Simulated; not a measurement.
Input and command of a calculation (plane waves; scalar-relativistic PAW potentials unless the input names others):

```yaml
crystal:
  lattice:
    - [-1.869887693, 1.869887693, 6.3598814077]
    - [1.869887693, -1.869887693, 6.3598814077]
    - [1.869887693, 1.869887693, -6.3598814077]
  atoms:
    - { symbol: K, position: [0.0, 0.0, 0.0] }
    - { symbol: Co, position: [0.25, 0.75, 0.5], spin: 0.93 }
    - { symbol: Co, position: [0.75, 0.25, 0.5], spin: 0.93 }
    - { symbol: S, position: [0.6561930029, 0.6561930029, 0.0] }
    - { symbol: S, position: [0.3438069971, 0.3438069971, 0.0] }
basis:
  ecutwfc: 420
kpoints:
  mp_grid: { grid: [14, 14, 14] }
hamiltonian:
  xc: pbe
scf:
  occupations: { method: gaussian, width: 0.1 }
  max_iter: 80
output:
  forces: true
  eigenvalues: true
  stress: true
magnetization:
  spin_polarized: true
relax:
  adjacent_minimum: "off"
  f_tol: 0.01
  max_steps: 80
  cell: { stress_tol: 0.05 }
total_charge: 10
```

```bash
dft run input.yaml --threads 1 --pin off --max-ram 2560MiB --backend cpu --events-out ev --progress --plain --runs-dir out
```

Abridged log:
```
The last accepted step is kept in <dir> (removed where the run ends without a failure and the disk answers)
Pseudopotentials: kind: paw
Pseudopotential: K, paw, valence charge 9, recommended cutoff 420 eV (normal)
Pseudopotential: Co, paw, valence charge 17, recommended cutoff 420 eV (normal)
Pseudopotential: S, paw, valence charge 6, recommended cutoff 420 eV (normal)
Functional definition: PBE
Crystal: 5 atoms, lattice volume = 88.949 Å³
Basis set: ecut = 420 eV, 1721 PW (Γ), FFT grids on a1+a3, a2+a3, a3, exchange–correlation on 50×50×96 points (8 copies of the dense FFT grid, shifted against one another)
Bands: 29, of which v1, the nominal top of the filled ones, is band 23 counted from 1 (22 counted from 0)
Symmetry: 16 space group operations
Space group: I4/mmm (ITA 139), of the structure as read, at distance tolerance 4.5e-5 Å
Magnetic group: BNS 139.531 (UNI 1191), of the structure as read, at distance tolerance 4.5e-5 Å
k-points: 244 of 2744
Initial density: superposition of atomic densities (chi_scale 0.1, normalization cell, long waves kept (reshape's long-wave potential 0.06 eV rms))
Starting moments: Σ|m| = 1.86 μB on 2 of 5 sites
Initial wavefunctions: pseudopotential atomic-orbital guess
Functional: x = pbe(κ = 0.804, μ = 0.21951497), c = pbe(β = 0.06672455)
SCF iter   1: F=—  HF=-14125.731078 eV  |F-HF|=—  |Δ(HF+E_count)|=         —  Δρ=7.48e-1 (↑6.26e-1 ↓7.48e-1) dr2=1.52e3  dr2_m=3.25e0  M=0.166 μB ∫|m|=0.166 μB  β_m=0.30  ethr=3.10e-3  ⟨swp⟩=12.5  Hψ=96245  notcnv=0
Mixer restart at iter 1: flushing history
spin=Collinear: Kerker preconditioning applied to the charge; magnetization (m = ρ↑ − ρ↓) channel mixes plain (no charge-response kernel on spin).
SCF iter   2: F=—  HF=-13825.083310 eV  |F-HF|=—  |Δ(HF+E_count)|=    3.01e2  Δρ=4.53e-1 (↑3.69e-1 ↓4.53e-1) dr2=8.75e2  dr2_m=1.59e0  M=0.136 μB ∫|m|=0.136 μB  β_m=0.54  ethr=3.10e-3  ⟨swp⟩=5.6  Hψ=57803  notcnv=0  defer=503
SCF iter   3: F=—  HF=-13636.975960 eV  |F-HF|=—  |Δ(HF+E_count)|=    1.88e2  Δρ=3.17e-1 (↑3.17e-1 ↓3.10e-1) dr2=2.09e2  dr2_m=1.84e-2  M=0.177 μB ∫|m|=0.181 μB  β_m=0.54  ethr=3.10e-3  ⟨swp⟩=13.0  Hψ=88403  notcnv=0  defer=1137
SCF iter   4: F=—  HF=-13649.312372 eV  |F-HF|=—  |Δ(HF+E_count)|=    1.23e1  Δρ=1.55e-1 (↑1.44e-1 ↓1.55e-1) dr2=6.60e1  dr2_m=1.28e-1  M=0.559 μB ∫|m|=0.591 μB  β_m=0.77  ethr=3.10e-3  ⟨swp⟩=9.3  Hψ=60870  notcnv=1  defer=817
SCF iter   5: F=—  HF=-13675.913722 eV  |F-HF|=—  |Δ(HF+E_count)|=    2.66e1  Δρ=1.53e-1 (↑1.51e-1 ↓1.53e-1) dr2=2.43e2  dr2_m=1.21e-1  M=0.647 μB ∫|m|=0.772 μB  β_m=0.55  ethr=3.10e-3  ⟨swp⟩=11.9  Hψ=81555  notcnv=0  defer=492  recentre
SCF iter   6: F=—  HF=-13652.776838 eV  |F-HF|=—  |Δ(HF+E_count)|=    2.31e1  Δρ=8.92e-2 (↑8.57e-2 ↓8.92e-2) dr2=8.24e1  dr2_m=2.32e-2  M=0.653 μB ∫|m|=0.822 μB  β_m=0.78  ethr=3.10e-3  ⟨swp⟩=7.0  Hψ=51711  notcnv=14  defer=760
SCF iter   7: F=—  HF=-13652.823525 eV  |F-HF|=—  |Δ(HF+E_count)|=         —  Δρ=9.80e-2 (↑9.80e-2 ↓9.69e-2) dr2=3.02e1  dr2_m=1.06e0  M=1.725 μB ∫|m|=2.289 μB  β_m=0.78  ethr=3.10e-3  ⟨swp⟩=5.3  Hψ=38340  notcnv=0  defer=110
Mixer restart at iter 7: flushing history
SCF iter   8: F=—  HF=-13652.995959 eV  |F-HF|=—  |Δ(HF+E_count)|=   1.72e-1  Δρ=1.25e-1 (↑8.15e-2 ↓1.25e-1) dr2=1.94e1  dr2_m=5.98e0  M=3.155 μB ∫|m|=4.484 μB  β_m=0.75  ethr=3.10e-3  ⟨swp⟩=3.4  Hψ=34987  notcnv=0  defer=234
   ...
SCF iter  73: F=—  HF=-13645.273050 eV  |F-HF|=—  |Δ(HF+E_count)|=   8.30e-5  Δρ=4.98e-3 (↑9.44e-4 ↓4.98e-3) dr2=4.11e-2  dr2_m=7.18e-3  M=3.395 μB ∫|m|=8.067 μB  β_m=0.05  ethr=1.00e-7  ⟨swp⟩=2.4  Hψ=25486  notcnv=0  defer=238
SCF iter  74: F=—  HF=-13645.272838 eV  |F-HF|=—  |Δ(HF+E_count)|=   2.12e-4  Δρ=5.09e-3 (↑8.79e-4 ↓5.09e-3) dr2=4.53e-2  dr2_m=7.15e-3  M=3.401 μB ∫|m|=8.071 μB  β_m=0.11  ethr=1.00e-7  ⟨swp⟩=2.0  Hψ=20703  notcnv=0  defer=238
SCF iter  75: F=—  HF=-13645.270294 eV  |F-HF|=—  |Δ(HF+E_count)|=   2.54e-3  Δρ=1.96e-3 (↑1.12e-3 ↓1.96e-3) dr2=1.62e-3  dr2_m=1.91e-3  M=3.476 μB ∫|m|=8.071 μB  β_m=0.17  ethr=1.00e-7  ⟨swp⟩=2.8  Hψ=22860  notcnv=0  defer=238
SCF iter  76: F=—  HF=-13645.269343 eV  |F-HF|=—  |Δ(HF+E_count)|=   9.51e-4  Δρ=9.92e-4 (↑9.92e-4 ↓8.91e-4) dr2=5.47e-5  dr2_m=7.63e-4  M=3.513 μB ∫|m|=8.096 μB  β_m=0.50  ethr=1.00e-7  ⟨swp⟩=2.7  Hψ=26769  notcnv=0  defer=238
SCF iter  77: F=—  HF=-13645.268750 eV  |F-HF|=—  |Δ(HF+E_count)|=   5.93e-4  Δρ=1.72e-3 (↑5.84e-4 ↓1.72e-3) dr2=2.67e-3  dr2_m=1.10e-3  M=3.532 μB ∫|m|=8.121 μB  β_m=0.16  ethr=1.00e-7  ⟨swp⟩=3.0  Hψ=27727  notcnv=0  defer=238  recentre
SCF iter  78: F=—  HF=-13645.268941 eV  |F-HF|=—  |Δ(HF+E_count)|=   1.91e-4  Δρ=1.06e-3 (↑1.06e-3 ↓3.74e-4) dr2=3.35e-3  dr2_m=2.42e-4  M=3.551 μB ∫|m|=8.113 μB  β_m=0.28  ethr=1.00e-7  ⟨swp⟩=4.8  Hψ=67237  notcnv=0
SCF iter  79: F=—  HF=-13645.268478 eV  |F-HF|=—  |Δ(HF+E_count)|=   4.63e-4  Δρ=7.92e-4 (↑7.92e-4 ↓3.96e-4) dr2=4.61e-4  dr2_m=2.98e-4  M=3.560 μB ∫|m|=8.128 μB  β_m=0.34  ethr=1.00e-7  ⟨swp⟩=2.7  Hψ=48456  notcnv=0
SCF iter  80: F=—  HF=-13645.267964 eV  |F-HF|=—  |Δ(HF+E_count)|=   5.15e-4  Δρ=6.75e-4 (↑6.75e-4 ↓4.91e-4) dr2=1.66e-4  dr2_m=2.75e-4  M=3.594 μB ∫|m|=8.152 μB  β_m=0.80  ethr=1.00e-7  ⟨swp⟩=2.9  Hψ=72530  notcnv=0
Step failed. What follows is not a result of the run: it is the report of the last solve that finished, which converged after 32 SCF iterations.
Magnetization: 4.5064 μB (24.7532 up, 20.2468 down)
Absolute magnetization: 7.1184 μB (∫|ρ↑−ρ↓|, with the PAW one-centre terms)
Spin contamination: 0.7188 ħ² per cell (⟨S²⟩ above its minimum at these occupations)
Per-site moments (μB) at R_I (Å): [(1.00422518, 1.36437688), (2.34501775, 0.91498904), (2.34501775, 0.91498904), (-0.41448811, 0.91498904), (-0.41448811, 0.91498904)]
Free energy (F): -13649.840610 eV
Harris-Foulkes:  -13649.840610 eV  (|F-HF|=6.18e-9)
Internal energy: -13649.770333 eV  (E = F + TS)
E sigma→0 (E₀):  -13649.805471 eV
Entropy (-TS):   -0.070277 eV (-14.055 meV/atom)
Fermi energy:    1.684596 eV
--- Forces (eV/Å), atoms counted from 1 ---
  atom   1  K      0.00000000     0.00000000     0.00000000
  atom   2  Co     0.00000000     0.00000000     0.00000000
  atom   3  Co     0.00000000     0.00000000     0.00000000
  atom   4  S      0.00000000     0.00000000   -11.47612449
  atom   5  S      0.00000000     0.00000000    11.47612449
--- Stress (GPa, compression-positive) ---
       67.019803       0.000000       0.000000
        0.000000      67.019803       0.000000
        0.000000       0.000000      22.095051
  P = ⅓ Tr σ = 52.0449 GPa (520.449 kbar)
End of that report.
this run last wrote the structure of step 1 to <dir>
Error: did not converge after 80 iterations: magnetization_residual = 2.75e-4 (threshold 5.00e-7), under the density mixer `msr1`, which `scf.mixing.algorithm: auto` chose by the deck's other keys (type `scf.mixing.algorithm: msr1` to keep it); raise `scf.max_iter`, which need not help a stalled SCF, or adjust the mixing (`scf.mixing`) or, under a smearing, its width (`scf.occupations.width`, in either direction: another width is another result); this SCF holds its density and magnetisation to the symmetry operations that it keeps, and cannot end on a state that breaks one of them: if the stat ...
```

What is wrong with this input?

The fault is a net charge on a solid that should be neutral, 10 electrons a cell too few, offset by a uniform background, so that energy and pressure hang on that convention (total_charge: not typed → 10, the first being the value of the sound run). Setting it back cures it. The run stopped without converging. A reference run from the same start on usual settings converged, and the end of its own relaxation has pressure -0.01 GPa, largest force 0.006 eV/Å, no gap on the mesh.

Time: 4 min on 1 thread of AMD EPYC 9R45 96-Core Processor (Zen 5) (shared host), peak memory 1.2 GiB.